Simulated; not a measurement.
**YHSe on a mismatched substrate**

Method: DFT PBE, scalar-relativistic, plane waves, PAW. Settings: 420 eV cutoff, 9×9×8 k-mesh, Gaussian smearing of 0.02 eV, no spin polarisation.

Starting point, cell and atoms relaxed:

```yaml
crystal:
  lattice:
    - [3.84428, 0.00000, 0.00000]
    - [-1.92214, 3.32925, 0.00000]
    - [0.00000, 0.00000, 3.91692]
  atoms:
    - { symbol: Y, position: [0.00000, 0.00000, 0.00000] }
    - { symbol: H, position: [0.33333, 0.66667, 0.00000] }
    - { symbol: Se, position: [0.66667, 0.33333, 0.50000] }
```

The a-b plane is strained alike in both directions, as on a substrate, while c and the atoms relax within the symmetry that the strain leaves. Stress is positive in compression; energies are free energies at the smearing used, per atom.

```csv
strain (%),c (Å),σ in plane (GPa),ΔE (meV/atom)
-3.0,3.9641,6.81,20.26
-2.0,3.9477,4.37,8.81
-1.0,3.9319,2.10,2.16
+0.0,3.9169,0.00,0.00
+1.0,3.9022,-1.95,2.06
+2.0,3.8884,-3.75,8.08
+3.0,3.8753,-5.42,17.82
```

Get the biaxial modulus twice, from the stresses and from the energies of the innermost pair.

From stress: M = −Δσ/Δε = (2.10 − (-1.95)) / 0.020 = 202 GPa. Two in-plane directions each store σε/2, so the energy density is Mε²: M = (mean ΔE)/(V ε²) = 2.11 meV / (16.710 Å³ × 0.010²) × 0.16022 GPa Å³/meV = 202 GPa. The two agree.

How well does Mε², with M from the stresses, predict the outermost points?

19.0 meV predicted against 20.3 computed at -3.0 %; 19.0 meV predicted against 17.8 computed at +3.0 %. Compression costs more than stretching, the usual sign of bonds that stiffen as they shorten.

How does c respond, and up to what thickness can a film with 1 % or 2 % misfit stay coherent on a thick substrate?

c answers with ε_c = −0.38 ε. In an isotropic solid that ratio is 2ν/(1 − ν), so ν = r/(2 + r) = 0.16. A film of thickness h stores Mε²h per area, 20.2 mJ/m² per nm at 1 %. The Matthews–Blakeslee balance for pure edge misfit dislocations, h = b/(8πf(1 + ν)) × (ln(h/b) + 1), with b taken as the in-plane vector a = 3.84 Å, solved by iteration, gives 4.6 nm at f = 1 % and 1.6 nm at 2 %. This is an isotropic estimate in which the moduli cancel; the real Burgers vector, glide system, anisotropy and slow kinetics can shift it by a factor of a few, mostly upward.

Timing: 14 of the runs behind this (inputs of 3 atoms) took 6.3 to 25 s of wall time each (median 11 s), on one thread (processor not recorded). Among them: PBE single point, 6.3 s; PBE cell relaxation (6 runs), 22 to 25 s each. This isn't a like-for-like benchmark. The program was a development build.
